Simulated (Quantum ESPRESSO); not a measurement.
The system is NbAgO3.

```
Ag Nb O
1.0
     4.02399    0.00000    0.00000
     0.00000    4.02399    0.00000
     0.00000    0.00000    4.02399
Ag Nb O
1 1 3
Cartesian
  2.0120 2.0120 2.0120
  0.0000 0.0000 0.0000
  0.0000 0.0000 2.0120
  0.0000 2.0120 0.0000
  2.0120 0.0000 0.0000
```

The cell comes from a database or a generator and needn't be the stable form of this composition.

Base run:

| Property | Result |
| --- | --- |
| Program | Quantum ESPRESSO 7.5 |
| Functional | LDA |
| Potentials or basis | PseudoDojo 0.4.1 SR LDA standard |
| Cutoff | 1170 eV |
| Density cutoff | 4680 eV |
| k mesh | 6 × 6 × 6, shifted |
| Occupations | fermi-dirac, width 0.05 eV |
| Spin | no spin polarisation |

Its results: pressure -15.2 GPa; electronic dielectric tensor (diagonal) 8.14.

Q: The run is repeated on the same cell with these changes: functional from LDA to WC; potentials or basis from PseudoDojo 0.4.1 SR LDA standard to PseudoDojo 0.4.1 SR PBE standard; cutoff from 1170 eV to 1143 eV; density cutoff from 4680 eV to 4572 eV. What comes out?

A: Pressure -10.0 GPa; electronic dielectric tensor (diagonal) 8.11.

Caveats: the cell is more than 3 GPa from zero pressure, which shifts response properties; the potentials were made for another functional, which shifts forces and pressure (some runs).

Of two timed runs behind this (inputs of 5 atoms), the shorter took 14 min of wall time and the longer 16 min, on one thread of Intel Xeon at 2.5 GHz (Skylake/Cascade Lake). The hosts were shared with other jobs.
